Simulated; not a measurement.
Geometry optimisation: input, command and trajectory.

```yaml
crystal:
  lattice:
    - [5.9629, 0.0, 0.0]
    - [0.0, 5.9629, 0.0]
    - [0.0, 0.0, 5.9629]
  atoms:
    - { symbol: Ni, position: [0.0, 0.0, 0.0] }
    - { symbol: Ni, position: [0.5, 0.0, 0.5] }
    - { symbol: Ni, position: [0.5, 0.5, 0.0] }
    - { symbol: Ni, position: [0.0, 0.5, 0.5] }
    - { symbol: Se, position: [0.383, 0.383, 0.383] }
    - { symbol: Se, position: [0.117, 0.617, 0.883] }
    - { symbol: Se, position: [0.883, 0.117, 0.617] }
    - { symbol: Se, position: [0.617, 0.883, 0.117] }
    - { symbol: Se, position: [0.617, 0.617, 0.617] }
    - { symbol: Se, position: [0.883, 0.383, 0.117] }
    - { symbol: Se, position: [0.117, 0.883, 0.383] }
    - { symbol: Se, position: [0.383, 0.117, 0.883] }
basis:
  ecutwfc: 420
kpoints:
  mp_grid: { grid: [6, 6, 6] }
hamiltonian:
  xc: pbe
scf:
  occupations: { method: gaussian, width: 0.1 }
output:
  forces: true
  stress: true
  eigenvalues: true
  write_density: true
  write_potential: true
  elf: true
  volumetric_format: npy
relax:
  adjacent_minimum: "off"
  f_tol: 0.005
  max_steps: 80
  cell: { stress_tol: 0.05 }
```

```bash
dft run input.yaml --threads 2 --pin off --max-ram 5120MiB --backend cpu --events-out ev --progress --plain --runs-dir out
```

All numbers below come from an electronic-structure code, DFT PBE, scalar-relativistic, plane waves, PAW.

Of 6 frames 5 are shown, positions in Å and forces in eV/Å; the SCF threshold varies from step to step. Steps run on the plane waves of an earlier cell, with a Pulay correction in the pressure. The basis is chosen afresh for the last frame, the zero of the energies, and at times for earlier ones too; energy and pressure step there, also at an unchanged geometry.

```xyz
12
Lattice="5.9629 0.0000 0.0000 0.0000 5.9629 0.0000 0.0000 0.0000 5.9629" Properties=species:S:1:pos:R:3:forces:R:3 pbc="T T T" step=1 free_energy_over_end_meV_per_atom=7.17 pressure_GPa=0.49
Ni    0.0000    0.0000    0.0000    0.0000    0.0000    0.0000
Ni    2.9815    0.0000    2.9815    0.0000    0.0000    0.0000
Ni    2.9815    2.9815    0.0000    0.0000    0.0000    0.0000
Ni    0.0000    2.9815    2.9815    0.0000    0.0000    0.0000
Se    2.2838    2.2838    2.2838   -0.2420   -0.2420   -0.2420
Se    0.6977    3.6791    5.2652    0.2420    0.2420   -0.2420
Se    5.2652    0.6977    3.6791   -0.2420    0.2420    0.2420
Se    3.6791    5.2652    0.6977    0.2420   -0.2420    0.2420
Se    3.6791    3.6791    3.6791    0.2420    0.2420    0.2420
Se    5.2652    2.2838    0.6977   -0.2420   -0.2420    0.2420
Se    0.6977    5.2652    2.2838    0.2420   -0.2420   -0.2420
Se    2.2838    0.6977    5.2652   -0.2420    0.2420   -0.2420
12
Lattice="5.9633 0.0000 0.0000 0.0000 5.9633 0.0000 0.0000 0.0000 5.9633" Properties=species:S:1:pos:R:3:forces:R:3 pbc="T T T" step=2 free_energy_over_end_meV_per_atom=2.86 pressure_GPa=-0.11
Ni    0.0000    0.0000    0.0000    0.0000    0.0000    0.0000
Ni    2.9816    0.0000    2.9816    0.0000    0.0000    0.0000
Ni    2.9816    2.9816    0.0000    0.0000    0.0000    0.0000
Ni    0.0000    2.9816    2.9816    0.0000    0.0000    0.0000
Se    2.2716    2.2716    2.2716   -0.1174   -0.1174   -0.1174
Se    0.7100    3.6917    5.2533    0.1174    0.1174   -0.1174
Se    5.2533    0.7100    3.6917   -0.1174    0.1174    0.1174
Se    3.6917    5.2533    0.7100    0.1174   -0.1174    0.1174
Se    3.6917    3.6917    3.6917    0.1174    0.1174    0.1174
Se    5.2533    2.2716    0.7100   -0.1174   -0.1174    0.1174
Se    0.7100    5.2533    2.2716    0.1174   -0.1174   -0.1174
Se    2.2716    0.7100    5.2533   -0.1174    0.1174   -0.1174
12
Lattice="5.9360 0.0000 0.0000 0.0000 5.9360 0.0000 0.0000 0.0000 5.9360" Properties=species:S:1:pos:R:3:forces:R:3 pbc="T T T" step=3 free_energy_over_end_meV_per_atom=0.59 pressure_GPa=0.58
Ni    0.0000    0.0000    0.0000    0.0000    0.0000    0.0000
Ni    2.9680    0.0000    2.9680    0.0000    0.0000    0.0000
Ni    2.9680    2.9680    0.0000    0.0000    0.0000    0.0000
Ni    0.0000    2.9680    2.9680    0.0000    0.0000    0.0000
Se    2.2461    2.2461    2.2461   -0.0565   -0.0565   -0.0565
Se    0.7220    3.6900    5.2141    0.0565    0.0565   -0.0565
Se    5.2141    0.7220    3.6900   -0.0565    0.0565    0.0565
Se    3.6900    5.2141    0.7220    0.0565   -0.0565    0.0565
Se    3.6900    3.6900    3.6900    0.0565    0.0565    0.0565
Se    5.2141    2.2461    0.7220   -0.0565   -0.0565    0.0565
Se    0.7220    5.2141    2.2461    0.0565   -0.0565   -0.0565
Se    2.2461    0.7220    5.2141   -0.0565    0.0565   -0.0565
12
Lattice="5.9440 0.0000 0.0000 0.0000 5.9440 0.0000 0.0000 0.0000 5.9440" Properties=species:S:1:pos:R:3:forces:R:3 pbc="T T T" step=4 free_energy_over_end_meV_per_atom=-0.01 pressure_GPa=-0.16
Ni    0.0000    0.0000    0.0000    0.0000    0.0000    0.0000
Ni    2.9720    0.0000    2.9720    0.0000    0.0000    0.0000
Ni    2.9720    2.9720    0.0000    0.0000    0.0000    0.0000
Ni    0.0000    2.9720    2.9720    0.0000    0.0000    0.0000
Se    2.2397    2.2397    2.2397    0.0004    0.0004    0.0004
Se    0.7323    3.7043    5.2117   -0.0004   -0.0004    0.0004
Se    5.2117    0.7323    3.7043    0.0004   -0.0004   -0.0004
Se    3.7043    5.2117    0.7323   -0.0004    0.0004   -0.0004
Se    3.7043    3.7043    3.7043   -0.0004   -0.0004   -0.0004
Se    5.2117    2.2397    0.7323    0.0004    0.0004   -0.0004
Se    0.7323    5.2117    2.2397   -0.0004    0.0004    0.0004
Se    2.2397    0.7323    5.2117    0.0004   -0.0004    0.0004
12
Lattice="5.9402 0.0000 0.0000 0.0000 5.9402 0.0000 0.0000 0.0000 5.9402" Properties=species:S:1:pos:R:3:forces:R:3 pbc="T T T" step=6 free_energy_over_end_meV_per_atom=0.00 pressure_GPa=0.01
Ni    0.0000    0.0000    0.0000    0.0000    0.0000    0.0000
Ni    2.9701    0.0000    2.9701    0.0000    0.0000    0.0000
Ni    2.9701    2.9701    0.0000    0.0000    0.0000    0.0000
Ni    0.0000    2.9701    2.9701    0.0000    0.0000    0.0000
Se    2.2376    2.2376    2.2376    0.0005    0.0005    0.0005
Se    0.7325    3.7026    5.2077   -0.0005   -0.0005    0.0005
Se    5.2077    0.7325    3.7026    0.0005   -0.0005   -0.0005
Se    3.7026    5.2077    0.7325   -0.0005    0.0005   -0.0005
Se    3.7026    3.7026    3.7026   -0.0005   -0.0005   -0.0005
Se    5.2077    2.2376    0.7325    0.0005    0.0005   -0.0005
Se    0.7325    5.2077    2.2376   -0.0005    0.0005    0.0005
Se    2.2376    0.7325    5.2077    0.0005   -0.0005    0.0005
```

Time: 2.4 min on 2 threads of Arm Neoverse V1, with other jobs on the host, peak memory 0.87 GiB.

Spin polarisation was left out, and a magnetic state may lie lower.